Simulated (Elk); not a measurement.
# InPd (Pm-3m) in Elk: Wannier functions with LDA

Aim: the Wannier functions of InPd with LDA.

Everything below comes from runs of Elk 11.2.3 (patched build). Logs are shortened: lines on timing, memory, paths and dates and some standing lists are left out, and cuts for length are marked.

**1. The structure**

It takes space group Pm-3m (No. 221, cubic). Conventional cell: a = 3.272 Å, b = 3.272 Å, c = 3.272 Å, α = 90.00°, β = 90.00°, γ = 90.00°. In (site symmetry m-3m) is surrounded by 8 Pd at 2.83 Å. Around Pd (site symmetry m-3m) lie 8 In at 2.83 Å.

The cell comes from a database or a generator and needn't be the stable form of this composition.

**2. Wannier functions, LDA**

elk_wannier.in

```
tasks
  550

xctype
  3

rgkmax
  8.0

gmaxvr
  14.0

lmaxapw
  9

lmaxo
  8

nrmtscf
  1.5

nempty
  14

epspot
  1e-06

epsengy
  1e-05

maxscl
  120

stype
  3

swidth
  0.001837466

tshift
  .false.

seedname
  wannier

idxw90
  13-31

projw90
  .true.

lprojw90
  1 0 1 -1 -1
  2 0 1 2 -1

num_iter
  1500

dis_num_iter
  600

xlwin
  conv_tol = 1e-9
  conv_window = 4
  num_print_cycles = 50
  dis_froz_max = 2.0
  dis_mix_ratio = 0.7

sppath
  './'

avec
  6.18296614553 0.00000000000 0.00000000000
  0.00000000000 6.18296614553 0.00000000000
  0.00000000000 0.00000000000 6.18296614553

atoms
  2
  'In.in'
  1
  0.0000000000 0.0000000000 0.0000000000   0.000 0.000 0.000
  'Pd.in'
  1
  0.5000000000 0.5000000000 0.5000000000   0.000 0.000 0.000

ngridk
  4 4 4
```

In.in

```
 'In'                                       : spsymb
 'indium'                                   : spname
  -49.0000                                  : spzn
   209300.4102                              : spmass
  0.285714E-06    2.5600    54.7600    600    : rminsp, rmt, rmaxsp, nrmt
  16                                        : nstsp
   1   0   1   2.00000  T                   : nsp, lsp, ksp, occsp, spcore
   2   0   1   2.00000  T
   2   1   1   2.00000  T
   2   1   2   4.00000  T
   3   0   1   2.00000  T
   3   1   1   2.00000  T
   3   1   2   4.00000  T
   3   2   2   4.00000  T
   3   2   3   6.00000  T
   4   0   1   2.00000  T
   4   1   1   2.00000  F
   4   1   2   4.00000  F
   4   2   2   4.00000  F
   4   2   3   6.00000  F
   5   0   1   2.00000  F
   5   1   1   1.00000  F
   1                                        : apword
    0.1500   0  F                           : apwe0, apwdm, apwve
   0                                        : nlx
   5                                        : nlorb
   0   2                                    : lorbl, lorbord
    0.1500   0  F                           : lorbe0, lorbdm, lorbve
    0.1500   1  F
   1   2                                    : lorbl, lorbord
    0.1500   0  F                           : lorbe0, lorbdm, lorbve
    0.1500   1  F
   2   2                                    : lorbl, lorbord
    0.1500   0  F                           : lorbe0, lorbdm, lorbve
    0.1500   1  F
   1   2                                    : lorbl, lorbord
    0.1500   0  F                           : lorbe0, lorbdm, lorbve
   -2.7840   0  T
   2   2                                    : lorbl, lorbord
    0.1500   0  F                           : lorbe0, lorbdm, lorbve
   -0.6687   0  T
```

Pd.in

```
 'Pd'                                       : spsymb
 'palladium'                                : spname
  -46.0000                                  : spzn
   193991.7927                              : spmass
  0.294884E-06    2.5600    40.2224    500    : rminsp, rmt, rmaxsp, nrmt
  14                                        : nstsp
   1   0   1   2.00000  T                   : nsp, lsp, ksp, occsp, spcore
   2   0   1   2.00000  T
   2   1   1   2.00000  T
   2   1   2   4.00000  T
   3   0   1   2.00000  T
   3   1   1   2.00000  T
   3   1   2   4.00000  T
   3   2   2   4.00000  T
   3   2   3   6.00000  T
   4   0   1   2.00000  F
   4   1   1   2.00000  F
   4   1   2   4.00000  F
   4   2   2   4.00000  F
   4   2   3   6.00000  F
   1                                        : apword
    0.1500   0  F                           : apwe0, apwdm, apwve
   0                                        : nlx
   6                                        : nlorb
   0   2                                    : lorbl, lorbord
    0.1500   0  F                           : lorbe0, lorbdm, lorbve
    0.1500   1  F
   1   2                                    : lorbl, lorbord
    0.1500   0  F                           : lorbe0, lorbdm, lorbve
    0.1500   1  F
   2   2                                    : lorbl, lorbord
    0.1500   0  F                           : lorbe0, lorbdm, lorbve
    0.1500   1  F
   0   2                                    : lorbl, lorbord
    0.1500   0  F                           : lorbe0, lorbdm, lorbve
   -3.1379   0  T
   1   2                                    : lorbl, lorbord
    0.1500   0  F                           : lorbe0, lorbdm, lorbve
   -1.8352   0  T
   2   2                                    : lorbl, lorbord
    0.1500   0  F                           : lorbe0, lorbdm, lorbve
   -0.1522   0  T
```

elk_ground_state.in

```
tasks
  0

xctype
  3

rgkmax
  8.0

gmaxvr
  14.0

lmaxapw
  9

lmaxo
  8

nrmtscf
  1.5

nempty
  14

epspot
  1e-06

epsengy
  1e-05

maxscl
  120

stype
  3

swidth
  0.001837466

tshift
  .false.

sppath
  './'

avec
  6.18296614553 0.00000000000 0.00000000000
  0.00000000000 6.18296614553 0.00000000000
  0.00000000000 0.00000000000 6.18296614553

atoms
  2
  'In.in'
  1
  0.0000000000 0.0000000000 0.0000000000   0.000 0.000 0.000
  'Pd.in'
  1
  0.5000000000 0.5000000000 0.5000000000   0.000 0.000 0.000

ngridk
  4 4 4
```

wannier.win

```
length_unit = bohr
num_wann =        13
num_bands =       19
num_iter =     1500
dis_num_iter =      600

trial_step =   0.1000000000E-02

begin unit_cell_cart
bohr
   6.182966146       0.000000000       0.000000000    
   0.000000000       6.182966146       0.000000000    
   0.000000000       0.000000000       6.182966146    
end unit_cell_cart

begin atoms_frac
 In   0.000000000       0.000000000       0.000000000    
 Pd  0.5000000000      0.5000000000      0.5000000000    
end atoms_frac

begin projections
 In:l=0;l=1
 Pd:l=0;l=1;l=2
end projections

mp_grid =      4     4     4

begin kpoints
   0.000000000       0.000000000       0.000000000    
  0.2500000000       0.000000000       0.000000000    
  0.5000000000       0.000000000       0.000000000    
  0.2500000000      0.2500000000       0.000000000    
  0.5000000000      0.2500000000       0.000000000    
  0.5000000000      0.5000000000       0.000000000    
  0.2500000000      0.2500000000      0.2500000000    
  0.5000000000      0.2500000000      0.2500000000    
  0.5000000000      0.5000000000      0.2500000000    
  0.5000000000      0.5000000000      0.5000000000    
  0.7500000000      0.7500000000      0.7500000000    
  0.5000000000      0.7500000000      0.7500000000    
  0.2500000000      0.7500000000      0.7500000000    
   0.000000000      0.7500000000      0.7500000000    
  0.7500000000      0.5000000000      0.7500000000    
  0.5000000000      0.5000000000      0.7500000000    
  0.2500000000      0.5000000000      0.7500000000    
   0.000000000      0.5000000000      0.7500000000    
  0.7500000000      0.2500000000      0.7500000000    
  0.5000000000      0.2500000000      0.7500000000    
  0.2500000000      0.2500000000      0.7500000000    
   0.000000000      0.2500000000      0.7500000000    
  0.7500000000       0.000000000      0.7500000000    
  0.5000000000       0.000000000      0.7500000000    
  0.2500000000       0.000000000      0.7500000000    
   0.000000000       0.000000000      0.7500000000    
  0.7500000000      0.7500000000      0.5000000000    
  0.5000000000      0.7500000000      0.5000000000    
  0.2500000000      0.7500000000      0.5000000000    
   0.000000000      0.7500000000      0.5000000000    
  0.7500000000      0.5000000000      0.5000000000    
  0.2500000000      0.5000000000      0.5000000000    
   0.000000000      0.5000000000      0.5000000000    
  0.7500000000      0.2500000000      0.5000000000    
  0.5000000000      0.2500000000      0.5000000000    
  0.2500000000      0.2500000000      0.5000000000    
   0.000000000      0.2500000000      0.5000000000    
  0.7500000000       0.000000000      0.5000000000    
  0.5000000000       0.000000000      0.5000000000    
  0.2500000000       0.000000000      0.5000000000    
   0.000000000       0.000000000      0.5000000000    
  0.7500000000      0.7500000000      0.2500000000    
  0.5000000000      0.7500000000      0.2500000000    
  0.2500000000      0.7500000000      0.2500000000    
   0.000000000      0.7500000000      0.2500000000    
  0.7500000000      0.5000000000      0.2500000000    
  0.2500000000      0.5000000000      0.2500000000    
   0.000000000      0.5000000000      0.2500000000    
  0.7500000000      0.2500000000      0.2500000000    
   0.000000000      0.2500000000      0.2500000000    
  0.7500000000       0.000000000      0.2500000000    
  0.5000000000       0.000000000      0.2500000000    
  0.2500000000       0.000000000      0.2500000000    
   0.000000000       0.000000000      0.2500000000    
  0.7500000000      0.7500000000       0.000000000    
  0.5000000000      0.7500000000       0.000000000    
  0.2500000000      0.7500000000       0.000000000    
   0.000000000      0.7500000000       0.000000000    
  0.7500000000      0.5000000000       0.000000000    
  0.2500000000      0.5000000000       0.000000000    
   0.000000000      0.5000000000       0.000000000    
  0.7500000000      0.2500000000       0.000000000    
   0.000000000      0.2500000000       0.000000000    
  0.7500000000       0.000000000       0.000000000    
end kpoints

  conv_tol = 1e-9
  conv_window = 4
  num_print_cycles = 50
  dis_froz_max = 2.0
  dis_mix_ratio = 0.7
```

Potentials or basis: APW+lo.

Command:

```bash
$ export OMP_NUM_THREADS=2; cp elk_ground_state.in elk.in; elk; cp elk_wannier.in elk.in; elk; wannier90.x wannier
```

INFO.OUT:

```text
┌─────────────────────────┐
│ Elk code version 11.2.3 │
└─────────────────────────┘

All units are atomic (Hartree, Bohr, etc.)

┌─────────────────────────────────────────────────┐
│ Ground-state run starting from atomic densities │
└─────────────────────────────────────────────────┘

Lattice vectors :
   6.182966146       0.000000000       0.000000000
   0.000000000       6.182966146       0.000000000
   0.000000000       0.000000000       6.182966146

Reciprocal lattice vectors :
   1.016208913       0.000000000       0.000000000
   0.000000000       1.016208913       0.000000000
   0.000000000       0.000000000       1.016208913

Unit cell volume      :    236.3690478
Brillouin zone volume :    1.049419185

Muffin-tin inner radius fraction :   0.1000000000E-01

Nuclei treated as point charges

Species : 1 (In)
 parameters loaded from : In.in
 name : indium
 nuclear charge    :   -49.00000000
 electronic charge :    49.00000000
 atomic mass :    209300.4102
 muffin-tin radius :    2.560000000
 number of radial points in muffin-tin :    897
 inner part over the whole radius :   0.9888663157E-02
 number on inner part of muffin-tin    :    645
 approximate nuclear radius :   0.8768807633E-04
 number of mesh points to nuclear radius :    336
 atomic positions (lattice), magnetic fields (Cartesian) :
  1 :   0.00000000  0.00000000  0.00000000    0.00000000  0.00000000  0.00000000

Species : 2 (Pd)
 parameters loaded from : Pd.in
 name : palladium
 nuclear charge    :   -46.00000000
 electronic charge :    46.00000000
 atomic mass :    193991.7927
 muffin-tin radius :    2.560000000
 number of radial points in muffin-tin :    749
 inner part over the whole radius :   0.9841277839E-02
 number on inner part of muffin-tin    :    538
 approximate nuclear radius :   0.8586907259E-04
 number of mesh points to nuclear radius :    279
 atomic positions (lattice), magnetic fields (Cartesian) :
  1 :   0.50000000  0.50000000  0.50000000    0.00000000  0.00000000  0.00000000

Total number of atoms per unit cell :    2
Total muffin-tin volume :    140.5524761
[... 117 lines left out ...]
 core electron kinetic       :      11051.629980530
 Coulomb                     :     -22054.421965223
 Coulomb potential           :     -17603.105722729
 nuclear-nuclear             :     -1328.7473747064
 electron-nuclear            :     -23886.899293151
 Madelung                    :     -13252.869103858
 xc potential                :     -379.58081684550
 exchange                    :     -284.53141096339
 correlation                 :     -9.0304089471694
 electron entropic           :    -0.69384735492965E-03
 total energy                :     -10920.782014331
[... 9 lines left out ...]
Charges :
 core                        :    58.00000000
 valence                     :    37.00000000
 interstitial                :    2.946212200
 muffin-tins (core leakage)
  species : 1 (In)
   atom 1                    :    47.59740849     (  0.1730386213E-03)
  species : 2 (Pd)
   atom 1                    :    44.45637931     ( -0.2356419380E-05)
 total in muffin-tins        :    92.05378780
 total calculated charge     :    94.99995000
 total charge                :    95.00000000
 error                       :   0.4999878480E-04

RMS change in Kohn-Sham potential (target) :   0.2568195166     (  0.1000000000E-05)
Absolute change in total energy (target)   :   0.8859538626E-01 (  0.1000000000E-04)

[... 13 loops left out; their totals and residuals stand in TOTENERGY.OUT and RMSDVS.OUT ...]

┌──────────────────┐
│ Loop number : 16 │
└──────────────────┘

Energies :
 Fermi                       :     0.31802635936853
 sum of occupied eigenvalues :     -6547.7996760972
 electron kinetic            :      11437.554714304
 core electron kinetic       :      11051.913263931
 Coulomb                     :     -22063.733658920
 Coulomb potential           :     -17595.144756417
 nuclear-nuclear             :     -1328.7473747064
 electron-nuclear            :     -23914.068046268
 Madelung                    :     -13266.161280712
 xc potential                :     -390.20963398453
 exchange                    :     -285.23401580711
 correlation                 :     -9.0519621080664
 electron entropic           :    -0.62915677114589E-03
 total energy                :     -10920.465551688
[... 9 lines left out ...]
Charges :
 core                        :    58.00000000
 valence                     :    37.00000000
 interstitial                :    2.571226737
 muffin-tins (core leakage)
  species : 1 (In)
   atom 1                    :    47.35976787     (  0.1656907472E-03)
  species : 2 (Pd)
   atom 1                    :    45.06900539     ( -0.2356818108E-05)
 total in muffin-tins        :    92.42877326
 total calculated charge     :    94.99995513
 total charge                :    95.00000000
 error                       :   0.4486899302E-04

RMS change in Kohn-Sham potential (target) :   0.4650915225E-07 (  0.1000000000E-05)
Absolute change in total energy (target)   :   0.9408136975E-05 (  0.1000000000E-04)

Convergence targets achieved

┌──────────────────┐
│ Loop number : 17 │
└──────────────────┘

Energies :
 Fermi                       :     0.31802627660119
 sum of occupied eigenvalues :     -6547.7996840257
 electron kinetic            :      11437.554706383
 core electron kinetic       :      11051.913257810
 Coulomb                     :     -22063.733658595
 Coulomb potential           :     -17595.144755889
 nuclear-nuclear             :     -1328.7473747064
 electron-nuclear            :     -23914.068046333
 Madelung                    :     -13266.161280651
 xc potential                :     -390.20963451983
 exchange                    :     -285.23401581399
 correlation                 :     -9.0519621082904
 electron entropic           :    -0.62915672635772E-03
 total energy                :     -10920.465559291
[... 9 lines left out ...]
Charges :
 core                        :    58.00000000
 valence                     :    37.00000000
 interstitial                :    2.571226756
 muffin-tins (core leakage)
  species : 1 (In)
   atom 1                    :    47.35976782     (  0.1656907465E-03)
  species : 2 (Pd)
   atom 1                    :    45.06900542     ( -0.2356818701E-05)
 total in muffin-tins        :    92.42877324
 total calculated charge     :    94.99995513
 total charge                :    95.00000000
 error                       :   0.4486899280E-04

┌──────────────────────────────┐
│ Self-consistent loop stopped │
└──────────────────────────────┘

Warning : core states of species 1 leak from the muffin-tin :   0.1656907465E-03

Wrote STATE.OUT
```

It took 37 s on 2 threads of Arm Neoverse V2, shared host; peak memory 0.08 GiB.

Results:

```
Free energy                          : -297161.0063 eV
Band gap on the k mesh               : none (metal or under the smearing width)
Total Wannier spread                 : 22.01 Å² over 13 functions
Density of states at the Fermi level : 2.37 states/eV per cell
```

Levels at points of the mesh, in eV from the Fermi level:
```
           k point  band 15  band 16  band 17  band 18  band 19  band 20  band 21  band 22
(0.00, 0.00, 0.00)    -4.13    -2.60    -2.60    -2.60     3.82     3.82     3.82     8.88
(0.50, 0.00, 0.00)    -4.12    -3.60    -3.60    -2.67    -1.45     9.14     9.14     9.81
(0.50, 0.50, 0.00)    -3.00    -3.00    -2.68    -2.68    -2.01     1.05     2.08     9.09
(0.50, 0.50, 0.50)    -5.21    -1.97    -1.97    -0.64     3.47     3.47     3.47     4.06
```

Wannier centres (Å) and spreads (Å²):
| function | x | y | z | spread |
| --- | --- | --- | --- | --- |
| 1 | 0.000 | 0.000 | 0.000 | 1.595 |
| 2 | 0.000 | 0.000 | 0.000 | 2.162 |
| 3 | 0.000 | 0.000 | 0.000 | 2.161 |
| 4 | 0.000 | 0.000 | 0.000 | 2.161 |
| 5 | 1.636 | 1.636 | 1.636 | 2.064 |
| 6 | 1.636 | 1.636 | 1.636 | 2.720 |
| 7 | 1.636 | 1.636 | 1.636 | 2.719 |
| 8 | 1.636 | 1.636 | 1.636 | 2.720 |
| 9 | 1.636 | 1.636 | 1.636 | 0.756 |
| 10 | 1.636 | 1.636 | 1.636 | 0.731 |
| 11 | 1.636 | 1.636 | 1.636 | 0.731 |
| 12 | 1.636 | 1.636 | 1.636 | 0.756 |
| 13 | 1.636 | 1.636 | 1.636 | 0.731 |

Caveat: the k mesh is coarse (spacing up to 0.48 Å⁻¹), so the values aren't converged; some core charge leaks from the spheres.
